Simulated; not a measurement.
**Al2Au: the effect of functional**

Al2Au:

```
CELL_PARAMETERS angstrom
0.00000 3.00000 3.00000
3.00000 0.00000 3.00000
3.00000 3.00000 0.00000
ATOMIC_POSITIONS crystal
Au 0.00000 0.00000 0.00000
Al 0.75000 0.75000 0.75000
Al 0.25000 0.25000 0.25000
```

Alike in all runs:

```yaml
Program: an electronic-structure code
Task: band structure
Potentials_or_basis: all-electron LAPW, scalar-relativistic
Cutoff: 228 eV (chosen from the basis error)
Basis_error_allowed: 0.002 eV/atom
k_mesh: 8 × 8 × 8
Occupations: fermi-dirac, width 0.05 eV
Spin: no spin polarisation
```

```csv
functional,pressure (GPa)
PBEsol,?
LDA,-2.6
r2SCAN,0.6
PBE,3.3
```

What does the run with functional PBEsol give?

Pressure 0.0 GPa.

Cost: 4 timed runs behind this (inputs of 3 atoms) needed 8.9 to 10 s of wall time each, on 2 threads of Arm Neoverse V2. The hosts were shared, and the program was a development build.
